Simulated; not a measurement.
# Ga2PbSe4: a single-point run

The task is a single point on Ga2PbSe4 that gives the gradients at the nuclei.

Computed with an electronic-structure code (DFT, PBE, plane-wave PAW, default files, scalar-relativistic, unless a step's input says otherwise).

**1. Starting point**

Symmetry: Cccm, No. 66, orthorhombic system. Conventional cell: a = 6.279 Å, b = 10.841 Å, c = 10.919 Å, α = 90.00°, β = 90.00°, γ = 90.00°. Ga (site symmetry m) is surrounded by 4 Se at 2.40 to 2.45 Å. Pb (site symmetry 222) has 8 Se at 3.22 to 3.25 Å as nearest neighbours. Around Se (site symmetry m) lie 2 Ga at 2.40 to 2.45 Å and 2 Pb at 3.22 Å. Se (site symmetry 2) has 2 Ga at 2.42 Å and 2 Pb at 3.25 Å as nearest neighbours.

As a file:

```
Ga Pb Se
1.0
     3.13931   -5.42066    0.00000
     3.13931    5.42066    0.00000
     0.00000    0.00000   10.91882
Ga Pb Se
4 2 8
Direct
  0.76332 0.23958 0.00000
  0.23668 0.76042 0.00000
  0.76042 0.23668 0.50000
  0.23958 0.76332 0.50000
  0.50000 0.50000 0.25000
  0.50000 0.50000 0.75000
  0.34844 0.18712 0.00000
  0.65156 0.81288 0.00000
  0.81288 0.65156 0.50000
  0.18712 0.34844 0.50000
  0.50000 0.00000 0.33045
  0.00000 0.50000 0.16955
  0.50000 0.00000 0.66955
  0.00000 0.50000 0.83045
```

**2. The run**

Input file input.yaml:

```yaml
crystal:
  lattice:
    - [3.13930546, -5.42066456, 0.0]
    - [3.13930546, 5.42066456, 0.0]
    - [0.0, 0.0, 10.91882396]
  atoms:
    - { symbol: Ga, position: [0.76331737, 0.23957986, 0.0] }
    - { symbol: Ga, position: [0.23668263, 0.76042014, 0.0] }
    - { symbol: Ga, position: [0.76042014, 0.23668263, 0.5] }
    - { symbol: Ga, position: [0.23957986, 0.76331737, 0.5] }
    - { symbol: Pb, position: [0.5, 0.5, 0.25] }
    - { symbol: Pb, position: [0.5, 0.5, 0.75] }
    - { symbol: Se, position: [0.34843528, 0.1871183, 0.0] }
    - { symbol: Se, position: [0.65156472, 0.8128817, 0.0] }
    - { symbol: Se, position: [0.8128817, 0.65156472, 0.5] }
    - { symbol: Se, position: [0.1871183, 0.34843528, 0.5] }
    - { symbol: Se, position: [0.5, 0.0, 0.33045317] }
    - { symbol: Se, position: [0.0, 0.5, 0.16954683] }
    - { symbol: Se, position: [0.5, 0.0, 0.66954683] }
    - { symbol: Se, position: [0.0, 0.5, 0.83045317] }
kpoints:
  mp_grid: { grid: [1, 1, 1] }
scf:
  occupations: { method: fermi_dirac, width: 0.02 }
  max_iter: 60
hamiltonian:
  xc: pbe
  pseudopotentials: { kind: paw }
output:
  forces: true
  stress: true
  populations: true
  efg: { quadrupole_moments_barn: { Ga: 0.107 }, contact_densities: true }
```

Started as:

```sh
$ dft run input.yaml --threads 1 --pin off --max-ram 3072MiB --backend cpu --events-out ev --progress --plain --runs-dir out
```

**Question.** How will this run end, and is anything wrong with its input?

This run ends as converged, with warnings (gradients without spin orbit). Convergence says nothing about whether the input makes sense.

In the input, kpoints.mp_grid.grid is [1, 1, 1]. Band dispersion is ignored when only one k-point is used.

Run again and compare: set kpoints.mp_grid.grid to [5, 5, 3].

Time and hardware: of two timed runs behind this (inputs of 14 atoms), the shorter took 7.5 s of wall time and the longer 63 s, on one thread (processor not recorded). The program was a development build.
